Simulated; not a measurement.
Runs of the program on TiW. Symmetry: Cmmm, No. 65, orthorhombic system. The conventional cell has a = 3.187 Å, b = 4.509 Å, c = 4.468 Å, α = 90.00°, β = 90.00°, γ = 90.00°. Around W (site symmetry mmm) lie 4 Ti at 2.74 Å and 4 W at 2.76 Å. Ti (site symmetry mmm) is surrounded by 4 W at 2.74 Å and 4 Ti at 2.76 Å. The cell comes from a database or a generator and needn't be the stable form of this composition.

```csv
task,potentials or basis,cell,cutoff (eV),pressure (GPa)
band structure,"all-electron LAPW, non-relativistic",as given,275,(a)
relaxation of cell and atoms,"all-electron LAPW, scalar-relativistic",relaxed,-,0.0
relaxation of cell and atoms,"all-electron LAPW, scalar-relativistic",relaxed to 10 GPa,-,10.0
relaxation of cell and atoms,"all-electron LAPW, scalar-relativistic",relaxed to 5 GPa,-,5.0
band structure,"all-electron LAPW, inner shells corrected to Dirac's equation",as given,281,-5.2
```

Alike in all rows: level PBEsol; no spin polarisation; k mesh 10 × 10 × 6; smearing fermi-dirac 0.05 eV; basis error allowed 0.001 eV/atom.

Problem. Fill in the values left out.

Solution. (a) 1.4.

Caveats: relativity is left out, which matters for the heavier elements (some runs).

Wall-clock times with 2 atoms in the input: PBEsol band structure (2 runs), 1.8 to 2.2 min each; PBEsol cell relaxation (3 runs), 7.4 to 7.8 min each. They ran on one thread of Intel Xeon at 2.5 GHz (Skylake/Cascade Lake). The times give a sense of scale, and aren't a controlled comparison. The hosts were shared, and the program was a development build.
